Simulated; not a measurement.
Something may be wrong with this calculation of LiO.

input.yaml

```yaml
crystal:
  lattice:
    - [2.671606, 0.0, 0.0]
    - [0.0, 2.671606, 0.0]
    - [0.0, 0.0, 2.04660672]
  atoms:
    - { symbol: O, position: [0.5, 0.5, 0.5] }
    - { symbol: Li, position: [0.0, 0.0, 0.0] }
hamiltonian:
  xc: lda+u
  pseudopotentials: { kind: paw }
kpoints:
  mp_grid: { grid: [8, 8, 11] }
scf:
  occupations: { method: fermi_dirac, width: 0.05 }
  max_iter: 80
output:
  forces: true
  stress: true
  eigenvalues: true
```

Potentials or basis: built-in PAW.

Launch:

```bash
$ dft run input.yaml --threads 2 --pin off --max-ram 5632MiB --backend cpu --events-out ev --progress --plain --runs-dir out
```

Output:

```text
Error: YAML parse error: error: line 10 column 7: hamiltonian.xc: unknown variant `lda+u`, expected one of `lda`, `lda-pw`, `pw92`, `pbe`, `pbesol`, `rpbe`, `revpbe`, `blyp`, `pbe0`, `revpbe0`, `b3lyp`, `b3lyp5`, `hse06`, `wpbeh`, `hiss`, `lc_wpbe`, `cam_b3lyp`, `hf`, `r2scan`, `r2scanh`, `r2scan0`, `r2scan50`
  --> <input>:10:7
   |
 8 |     - { symbol: Li, position: [0.0, 0.0, 0.0] }
 9 | hamiltonian:
10 |   xc: lda+u
   |       ^ hamiltonian.xc: unknown variant `lda+u`, expected one of `lda`, `lda-pw`, `pw92`, `pbe`, `pbesol`, `rpbe`, `revpbe`, `blyp`, `pbe0`, `revpbe0`, `b3lyp`, `b3lyp5`, `hse06`, `wpbeh`, `hiss`, `lc_wpbe`, `cam_b3lyp`, `hf`, `r2scan`, `r2scanh`, `r2scan0`, `r2scan50`
11 |   pseudopotentials: { kind: paw }
12 | kpoints:
   |
```

Task: How did it end, and where is the flaw?

Result: The input was rejected before any iteration. The input holds a flaw that was put in on purpose: an unknown functional (hamiltonian.xc = lda+u).

Run time: the PBE single point behind this (2 atoms in its input) lasted 0.05 s of wall time on 2 threads of Intel Xeon Platinum 8175M (Skylake/Cascade Lake). The host was shared with other jobs. The program was a development build.
